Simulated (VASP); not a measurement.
# SiW3 (Im-3m) in VASP: notebook

The runs below take SiW3 through single point, with PBE, PBEsol.

Everything below comes from runs of VASP 6.6.1. Logs are shortened: lines on timing, memory, paths and dates and some standing lists are left out, and cuts for length are marked.

### 1 The cell of the first run

The structure is cubic, space group Im-3m (No. 229). The conventional cell has a = 5.055 Å, b = 5.055 Å, c = 5.055 Å, α = 90.00°, β = 90.00°, γ = 90.00°. Around Si (site symmetry m-3m) lie 6 W at 2.53 Å. Around W (site symmetry 4/mmm) lie 2 Si at 2.53 Å and 4 W at 2.53 Å.

The cell comes from a database or a generator and needn't be the stable form of this composition.

### 2 Single point, PBE (strained and moved within the space group)

INCAR reads:

```
SYSTEM = SiW3
PREC = Accurate ; ENCUT = 520
EDIFF = 1E-7 ; ISMEAR = 0
SIGMA = 0.1 ; LREAL = .False.
LASPH = .True. ; NELM = 100
ALGO = Fast ; ISIF = 2
LWAVE = .False. ; LCHARG = .False.
GGA = PE ; NBANDS = 31
```

KPOINTS reads:

```
Automatic mesh
0
Gamma
  12 12 12
  0 0 0
```

POSCAR reads:

```
SiW3
1.0
   -2.5274163915      2.5274163915      2.5274163915
    2.5274163915     -2.5274163915      2.5274163915
    2.5274163915      2.5274163915     -2.5274163915
Si W
1 3
Direct
    0.0000000000      0.0000000000      0.0000000000
    0.5000000000      0.5000000000      0.0000000000
    0.5000000000      0.0000000000      0.5000000000
    0.0000000000      0.5000000000      0.5000000000
```

Potentials or basis: VASP PAW PBE potentials, release 64 (Si, W_sv).

Command:

```sh
$ cat potpaw_PBE.64/Si/POTCAR potpaw_PBE.64/W_sv/POTCAR > POTCAR
$ mpirun -np 1 vasp_std > vasp.out
```

OUTCAR:

```text
SYSTEM = SiW3
   PREC = Accurate
   ENCUT = 520
   EDIFF = 1E-7
   ISMEAR = 0
   LREAL = .False.
   LASPH = .True.
   NELM = 100
   ISIF = 2
   GGA = PE

 ion  position               nearest neighbor table
   1  0.000  0.000  0.000-   2 2.53   3 2.53   4 2.53   4 2.53   3 2.53   2 2.53
   2  0.500  0.500  0.000-   1 2.53   3 2.53   4 2.53   3 2.53   4 2.53   1 2.53
   3  0.500  0.000  0.500-   1 2.53   2 2.53   4 2.53   2 2.53   1 2.53   4 2.53
   4  0.000  0.500  0.500-   1 2.53   2 2.53   3 2.53   1 2.53   2 2.53   3 2.53

  LATTYP: Found a body centered cubic cell.
 ALAT       =     5.0548327830

  Lattice vectors:

 A1 = (  -2.5274163915,   2.5274163915,   2.5274163915)
 A2 = (   2.5274163915,  -2.5274163915,   2.5274163915)
 A3 = (   2.5274163915,   2.5274163915,  -2.5274163915)

Analysis of symmetry for initial positions (statically):
=====================================================================
 Subroutine PRICEL returns:
 Original cell was already a primitive cell.

 Routine SETGRP: Setting up the symmetry group for a
 body centered cubic supercell.

 Subroutine GETGRP returns: Found 48 space group operations
 (whereof 48 operations were pure point group operations)
 out of a pool of 48 trial point group operations.

The static configuration has the point symmetry O_h .

Analysis of symmetry for dynamics (positions and initial velocities):
=====================================================================
 Subroutine PRICEL returns:
 Original cell was already a primitive cell.

 Routine SETGRP: Setting up the symmetry group for a
 body centered cubic supercell.

 Subroutine GETGRP returns: Found 48 space group operations
 (whereof 48 operations were pure point group operations)
 out of a pool of 48 trial point group operations.

The dynamic configuration has the point symmetry O_h .

 Subroutine INISYM returns: Found 48 space group operations
 (whereof 48 operations are pure point group operations),
 and found     1 'primitive' translations

----------------------------------------------------------------------------------------

                                     Primitive cell

  volume of cell :      64.5789

  direct lattice vectors                    reciprocal lattice vectors
    -2.527416392  2.527416392  2.527416392     0.000000000  0.197830481  0.197830481
     2.527416392 -2.527416392  2.527416392     0.197830481  0.000000000  0.197830481
     2.527416392  2.527416392 -2.527416392     0.197830481  0.197830481  0.000000000

  length of vectors
     4.377613602  4.377613602  4.377613602     0.279774549  0.279774549  0.279774549

  position of ions in fractional coordinates (direct lattice)
     0.000000000  0.000000000  0.000000000
     0.500000000  0.500000000  0.000000000
     0.500000000  0.000000000  0.500000000
     0.000000000  0.500000000  0.500000000

  ion indices of the primitive-cell ions
   primitive index   ion index
                 1           1
                 2           2
                 3           3
                 4           4

----------------------------------------------------------------------------------------

 KPOINTS: Automatic mesh

Automatic generation of k-mesh.
 Grid dimensions read from file:
 generate k-points for:   12   12   12

 Generating k-lattice:

  Cartesian coordinates                     Fractional coordinates (reciprocal lattice)
     0.000000000  0.016485873  0.016485873     0.083333333  0.000000000  0.000000000
     0.016485873  0.000000000  0.016485873     0.000000000  0.083333333  0.000000000
     0.016485873  0.016485873  0.000000000     0.000000000  0.000000000  0.083333333

  Length of vectors
     0.023314546  0.023314546  0.023314546

  Shift w.r.t. Gamma in fractional coordinates (k-lattice)
     0.000000000  0.000000000  0.000000000

 Subroutine IBZKPT returns following result:
 ===========================================

 Found     72 irreducible k-points:

 Following reciprocal coordinates:
            Coordinates               Weight
  0.000000  0.000000  0.000000      1.000000
  0.083333  0.000000  0.000000     12.000000
  0.166667  0.000000  0.000000     12.000000
  0.250000  0.000000  0.000000     12.000000
  0.333333  0.000000  0.000000     12.000000
  0.416667  0.000000  0.000000     12.000000
[... 16 lines left out ...]
  0.333333  0.083333  0.083333     24.000000
  0.416667  0.083333  0.083333     12.000000
 [... further k-points ...]
   k-points           NKPTS =     72   k-points in BZ     NKDIM =     72   number of bands    NBANDS=     31
   number of dos      NEDOS =    301   number of ions     NIONS =      4
   total plane-waves  NPLWV =  46656
   dimension x,y,z NGX =    36 NGY =   36 NGZ =   36
   dimension x,y,z NGXF=    72 NGYF=   72 NGZF=   72
   ions per type =               1   3
   NGX,Y,Z   is equivalent  to a cutoff of  13.67, 13.67, 13.67 a.u.
   NGXF,Y,Z  is equivalent  to a cutoff of  27.34, 27.34, 27.34 a.u.
 SYSTEM =  SiW3
   PREC   = accura    normal or accurate (medium, high low for compatibility)
   ISTART =      0    job   : 0-new  1-cont  2-samecut
   ICHARG =      2    charge: 1-file 2-atom 10-const
   ISPIN  =      1    spin polarized calculation?
   LNONCOLLINEAR =      F non collinear calculations
   LSORBIT =      F    spin-orbit coupling
   LASPH  =      T    aspherical Exc in radial PAW
   ENCUT  =  520.0 eV  38.22 Ry    6.18 a.u.   8.14  8.14  8.14*2*pi/ulx,y,z
   NELM   =    100;   NELMIN=  2; NELMDL= -5     # of ELM steps
   EDIFF  = 0.1E-06   stopping-criterion for ELM
   LREAL  =      F    real-space projection
   EDIFFG = 0.1E-05   stopping-criterion for IOM
   NSW    =      0    number of steps for IOM
   IBRION =     -1    ionic relax: 0-MD 1-quasi-New 2-CG
   NFREE  =      0    steps in history (QN), initial steepest desc. (CG)
   ISIF   =      2    stress and relaxation
   ISYM   =      2    0-nonsym 1-usesym 2-fastsym
   POTIM  = 0.5000    time-step for ionic-motion
   TEBEG  =    0.0;   TEEND  =   0.0 temperature during run
   PSTRESS=    0.0 pullay stress
   NELECT =      46.0000    total number of electrons
   NUPDOWN=      -1.0000    fix difference up-down
   EMIN   =  10.00;   EMAX   =-10.00  energy-range for DOS
   EFERMI =   0.00;   METHOD = LEGACY
   ISMEAR =     0;   SIGMA  =   0.10  broadening in eV -4-tet -1-fermi 0-gaus
   EFERMI_NEDOS =   21; number of points for ismear=-14 and -15
   IALGO  =     68    algorithm
   IMIX   =      4    mixing-type and parameters
     AMIX     =   0.40;   BMIX     =  1.00
     AMIX_MAG =   1.60;   BMIX_MAG =  1.00
  volume/ion in A,a.u.               =      16.14       108.95
  Fermi-wavevector in a.u.,A,eV,Ry     =   1.462056  2.762885 29.083915  2.137607
  Thomas-Fermi vector in A             =   2.578314
   LORBIT       =      0    0 simple, 1 ext, 2 COOP (PROOUT), +10 PAW based schemes
   GGA     = PE    functional components
   LHFCALC =     F    Hartree Fock is set to
   AEXX    =    0.0000 exact exchange contribution
   IVDW    =     0    specifies the selected vdW correction
   LEPSILON=     F    determine dielectric tensor
   LRPA    =     F    only Hartree local field effects (RPA)
 non-spin polarized calculation
 RMM-DIIS sequential band-by-band and
 Gauss-broadening in eV      SIGMA  =   0.10
  energy-cutoff  :      520.00
  volume of cell :       64.58
 maximum number of plane-waves:      1757
 NGX is ok and might be reduce to    36
   NGX = 17   NGY = 17   NGZ = 17

 number of electron      45.9999994 magnetization

 Free energy of the ion-electron system (eV)
  ---------------------------------------------------
  ext. energy  EPLUGINS =         0.00000000
  ---------------------------------------------------
  free energy    TOTEN  =       -38.52181035 eV

  energy without entropy =      -38.49868615  energy(sigma->0) =      -38.51024825

 E-fermi :  10.2572     XC(G=0): -12.7272

 val. band max:       10.2427082331   @ k =   0.3333   0.1667   0.0000
 cond. band min:      10.2603715336   @ k =   0.3333   0.3333   0.0000
 fundamental gap:      0.0176633005
 Fermi energy:        10.2572405815

 k-point     1 :       0.0000    0.0000    0.0000
  band No.  band energies     occupation
      1     -63.6622      2.00000
      2     -63.4266      2.00000
      3     -63.4266      2.00000
      4     -28.6541      2.00000
      5     -28.6541      2.00000
      6     -28.6541      2.00000
[... 23 lines left out ...]
     30      14.4524      0.00000
     31      16.2782      0.00000

 k-point     2 :       0.0833    0.0000    0.0000
  band No.  band energies     occupation
      1     -63.6586      2.00000
      2     -63.4301      2.00000
      3     -63.4267      2.00000
      4     -28.6547      2.00000
      5     -28.6281      2.00000
      6     -28.6265      2.00000
[... 23 lines left out ...]
     30      14.3376      0.00000
     31      15.9707      0.00000

 k-point     3 :       0.1667    0.0000    0.0000
  band No.  band energies     occupation
      1     -63.6482      2.00000
      2     -63.4405      2.00000
      3     -63.4269      2.00000
      4     -28.6562      2.00000
      5     -28.5513      2.00000
      6     -28.5453      2.00000
[... 23 lines left out ...]
     30      14.0558      0.00000
     31      15.2571      0.00000

 k-point     4 :       0.2500    0.0000    0.0000
  band No.  band energies     occupation
      1     -63.6319      2.00000
      2     -63.4567      2.00000
      3     -63.4273      2.00000
      4     -28.6582      2.00000
      5     -28.4281      2.00000
      6     -28.4156      2.00000
[... 635 lines left out ...]
     30      13.7820      0.00000
     31      14.6118      0.00000

 k-point    23 :       0.3333    0.0833    0.0833
  band No.  band energies     occupation
      1     -63.5831      2.00000
      2     -63.4951      2.00000
      3     -63.4385      2.00000
      4     -28.5546      2.00000
      5     -28.0807      2.00000
      6     -28.0496      2.00000
[... 23 lines left out ...]
     30      13.3658      0.00000
     31      14.8584      0.00000

 k-point    24 :       0.4167    0.0833    0.0833
  band No.  band energies     occupation
      1     -63.5724      2.00000
      2     -63.5058      2.00000
      3     -63.4386      2.00000
      4     -28.5551      2.00000
      5     -27.9890      2.00000
      6     -27.9134      2.00000
[... 23 lines left out ...]
     30      13.3429      0.00000
     31      14.9495      0.00000

 [... further k-points ...]

------------------------ aborting loop because EDIFF is reached ----------------------------------------

  FORCE on cell =-STRESS in cart. coord.  units (eV):
  Direction    XX          YY          ZZ          XY          YZ          ZX
  --------------------------------------------------------------------------------------
  -------------------------------------------------------------------------------------
  Total        8.5422168      8.5422168      8.5422168      0.0000000     -0.0000000      0.0000000
  in kB      211.9291940    211.9291940    211.9291940      0.0000000     -0.0000000      0.0000000
  external PRESSURE =     211.9291940 kB  Pullay stress =       0.0000000 kB

 VOLUME and BASIS-vectors are now :
 -----------------------------------------------------------------------------
  energy-cutoff  :      520.00
  volume of cell :       64.58
      direct lattice vectors                 reciprocal lattice vectors
    -2.527416392  2.527416392  2.527416392     0.000000000  0.197830481  0.197830481
     2.527416392 -2.527416392  2.527416392     0.197830481  0.000000000  0.197830481
     2.527416392  2.527416392 -2.527416392     0.197830481  0.197830481  0.000000000

 POSITION                                       TOTAL-FORCE (eV/Angst)
 -----------------------------------------------------------------------------------
      0.00000      0.00000      0.00000         0.000000     -0.000000      0.000000
      0.00000      0.00000      2.52742         0.000000     -0.000000      0.000000
      0.00000      2.52742      0.00000        -0.000000      0.000000     -0.000000
      2.52742      0.00000      0.00000         0.000000      0.000000     -0.000000
 -----------------------------------------------------------------------------------
    total drift:                                0.000000      0.000000     -0.000000

  FREE ENERGIE OF THE ION-ELECTRON SYSTEM (eV)
  ---------------------------------------------------
  free  energy   TOTEN  =       -38.5218103502 eV

  energy  without entropy=      -38.4986861486  energy(sigma->0) =      -38.51024825
```

Run time: 3.1 min. Hardware: 1 thread of AMD EPYC 9R14 (Zen 4), shared host; peak memory 0.25 GiB.

What came out:

| Item | Value |
| --- | --- |
| Free energy | -38.5218 eV |
| Pressure | 21.2 GPa |
| Band gap on the k mesh | none (metal or under the smearing width) |

Levels at points of the mesh, in eV from the Fermi level:
| k point | band 21 | band 22 | band 23 | band 24 | band 25 | band 26 |
| --- | --- | --- | --- | --- | --- | --- |
| (0.00, 0.00, 0.00) | -0.33 | -0.33 | 0.53 | 0.53 | 2.17 | 2.17 |
| (0.50, 0.00, 0.00) | -1.03 | -0.44 | -0.42 | -0.32 | -0.31 | 0.88 |
| (0.50, 0.50, 0.50) | -2.90 | -2.90 | 0.02 | 0.02 | 1.25 | 1.25 |

Caveat: so large a pressure means that the cell lies far from this level's equilibrium, or that cutoff or potentials fall short.

### 3 Single point, PBE (strained and moved within the space group)

INCAR reads:

```
SYSTEM = SiW3
  PREC = Accurate
  ENCUT = 520
  EDIFF = 1E-6
  ISMEAR = 0
  SIGMA = 0.1
  LREAL = .False.
  LASPH = .True.
  NELM = 100
  ALGO = Fast
  ISIF = 2
  LWAVE = .False.
  LCHARG = .False.
  GGA = PE
  NBANDS = 31
```

KPOINTS reads:

```
regular mesh
0
Gamma
  12 12 12
  0 0 0
```

POSCAR reads:

```
SiW3
1.0
   -2.5154540482      2.5154540482      2.5154540482
    2.5154540482     -2.5154540482      2.5154540482
    2.5154540482      2.5154540482     -2.5154540482
Si W
1 3
Direct
    0.0000000000      0.0000000000      0.0000000000
    0.5000000000      0.5000000000      0.0000000000
    0.5000000000      0.0000000000      0.5000000000
    0.0000000000      0.5000000000      0.5000000000
```

Potentials or basis: VASP PAW PBE potentials, release 64 (Si, W_sv).

Command:

```sh
$ cat potpaw_PBE.64/Si/POTCAR potpaw_PBE.64/W_sv/POTCAR > POTCAR
$ mpirun -np 1 vasp_std > vasp.out
```

Run time: 75 s. Hardware: 1 thread of AMD EPYC 9R14 (Zen 4), shared host; peak memory 0.22 GiB.

The run converged. Its results:

* Free energy: -38.3893 eV
* Pressure: 25.3 GPa
* Band gap on the k mesh: none (metal or under the smearing width)

Levels at points of the mesh, in eV from the Fermi level:
```csv
k point,band 19,band 20,band 21,band 22,band 23,band 24,band 25,band 26,band 27,band 28
"(0.00, 0.00, 0.00)",-4.25,-0.32,-0.32,-0.32,0.55,0.55,2.21,2.21,2.21,4.27
"(0.50, 0.00, 0.00)",-2.19,-1.71,-1.03,-0.44,-0.43,-0.35,-0.29,0.90,2.03,2.08
"(0.50, 0.50, 0.50)",-3.53,-2.92,-2.92,-2.92,0.02,0.02,1.26,1.26,1.26,3.99
```

Caveat: so large a pressure means that the cell lies far from this level's equilibrium, or that cutoff or potentials fall short.

### 4 Single point, PBE (strained and moved within a subgroup)

INCAR reads:

```
SYSTEM = SiW3
PREC = Accurate ; ENCUT = 520
EDIFF = 1E-6 ; ISMEAR = 0
SIGMA = 0.1 ; LREAL = .FALSE.
LASPH = .TRUE. ; NELM = 100
ALGO = Fast ; ISIF = 2
LWAVE = .FALSE. ; LCHARG = .FALSE.
GGA = PE ; NBANDS = 31
```

KPOINTS reads:

```
Automatic mesh
0
G
  12 12 12
  0 0 0
```

POSCAR reads:

```
SiW3
1.0
   -2.6913969225      2.5871499225      2.5871499225
    2.5871499225     -2.6913969225      2.5871499225
    2.5871499225      2.5871499225     -2.6913969225
Si W
1 3
Direct
   -0.0524573847     -0.0524573847     -0.0524573847
    0.5109068457      0.5285865841      0.0129639550
    0.5285865841      0.0129639550      0.5109068457
    0.0129639550      0.5109068457      0.5285865841
```

Command:

```sh
$ cat potpaw_PBE.64/Si/POTCAR potpaw_PBE.64/W_sv/POTCAR > POTCAR
$ mpirun -np 1 vasp_std > vasp.out
```

Run time: 8.7 min. Hardware: 1 thread of AMD EPYC 9R14 (Zen 4), shared host; peak memory 0.55 GiB.

It converged, with:

```
Free energy            : -38.6212 eV
Pressure               : 9.4 GPa
Largest force          : 1.744 eV/Å
Band gap on the k mesh : none (metal or under the smearing width)
```

Forces on the atoms (eV/Å):
```
Si   0.944  0.944  0.944
W   -0.226  0.809 -1.528
W    0.809 -1.528 -0.226
W   -1.528 -0.226  0.809
```

Stress tensor (GPa, compression positive):
```
 9.41 -5.87 -5.87
-5.87  9.41 -5.87
-5.87 -5.87  9.41
```

Levels at points of the mesh, in eV from the Fermi level:
```csv
k point,band 19,band 20,band 21,band 22,band 23,band 24,band 25,band 26,band 27,band 28
"(0.00, 0.00, 0.00)",-3.83,-0.68,-0.68,0.33,0.85,0.85,1.98,2.16,2.16,3.78
"(0.50, 0.00, 0.00)",-1.85,-1.66,-1.08,-0.66,-0.49,-0.15,0.01,1.20,1.49,1.95
"(0.50, 0.50, 0.00)",-1.93,-1.59,-1.04,-0.78,-0.50,-0.21,-0.18,0.78,1.52,2.19
"(0.50, 0.50, 0.50)",-3.08,-2.54,-2.54,-2.27,-0.02,-0.02,1.25,1.27,1.27,3.63
```

Caveat: forces of over 1 eV/Å show positions far from the minimum, so gaps and moduli don't describe the material at rest. Spin-orbit coupling is left out, which matters for the levels of W.

### 5 Single point, PBEsol (functional PBEsol, strained and moved within the space group)

INCAR reads:

```
SYSTEM = SiW3
ALGO = Fast
EDIFF = 1E-7
ENCUT = 520
GGA = PS
ISIF = 2
ISMEAR = 0
LASPH = .True.
LCHARG = .False.
LREAL = .False.
LWAVE = .False.
NBANDS = 31
NELM = 100
PREC = Accurate
SIGMA = 0.1
```

KPOINTS reads:

```
k-points
0
Gamma
  12 12 12
  0 0 0
```

POSCAR reads:

```
SiW3
1.0
   -2.5983304132      2.5983304132      2.5983304132
    2.5983304132     -2.5983304132      2.5983304132
    2.5983304132      2.5983304132     -2.5983304132
Si W
1 3
Direct
    0.0000000000      0.0000000000      0.0000000000
    0.5000000000      0.5000000000      0.0000000000
    0.5000000000      0.0000000000      0.5000000000
    0.0000000000      0.5000000000      0.5000000000
```

Command:

```sh
$ cat potpaw_PBE.64/Si/POTCAR potpaw_PBE.64/W_sv/POTCAR > POTCAR
$ mpirun -np 1 vasp_std > vasp.out
```

Wall time 2.2 min (1 thread of AMD EPYC 9R14 (Zen 4), shared host); peak memory 0.26 GiB.

It converged, with:

```yaml
Free_energy: -41.6774 eV
Pressure: -4.3 GPa
Band_gap_on_the_k_mesh: none (metal or under the smearing width)
```

Levels at points of the mesh, in eV from the Fermi level:
```tsv
k point	band 19	band 20	band 21	band 22	band 23	band 24	band 25	band 26	band 27	band 28
(0.00, 0.00, 0.00)	-3.80	-0.30	-0.30	-0.30	0.43	0.43	1.95	1.95	1.95	3.79
(0.50, 0.00, 0.00)	-1.86	-1.69	-1.05	-0.45	-0.41	-0.35	-0.20	0.77	1.79	1.87
(0.50, 0.50, 0.50)	-3.04	-2.73	-2.73	-2.73	0.02	0.02	1.14	1.14	1.14	3.59
```

Caveat: the PAW data sets were made with another functional, which shifts forces and pressure a little.

### 6 Overview

| level | cell | further INCAR settings | gap on the mesh (eV) | pressure (GPa) |
| --- | --- | --- | --- | --- |
| PBE | strained and moved within the space group | ALGO = Fast; EDIFF = 1e-07; NBANDS = 31 | none | 21.2 |
| PBE | strained and moved within the space group | ALGO = Fast; EDIFF = 1e-06; NBANDS = 31 | none | 25.3 |
| PBE | strained and moved within a subgroup | ALGO = Fast; EDIFF = 1e-06; NBANDS = 31 | none | 9.4 |
| PBEsol | functional PBEsol, strained and moved within the space group | ALGO = Fast; EDIFF = 1e-07; NBANDS = 31 | none | -4.3 |

Alike in all rows: task single point; potentials or basis VASP PAW PBE potentials, release 64 (Si, W_sv); no spin polarisation; k mesh 12 × 12 × 12; cutoff (eV) 520; smearing gaussian 0.1 eV.

Caveats: so large a pressure means that the cell lies far from this level's equilibrium, or that cutoff or potentials fall short (some runs); forces of over 1 eV/Å show positions far from the minimum, so gaps and moduli don't describe the material at rest (some runs); the PAW data sets were made with another functional, which shifts forces and pressure a little (some runs).

Total energies depend on the potentials used, so only differences within one code and one set of settings carry meaning.
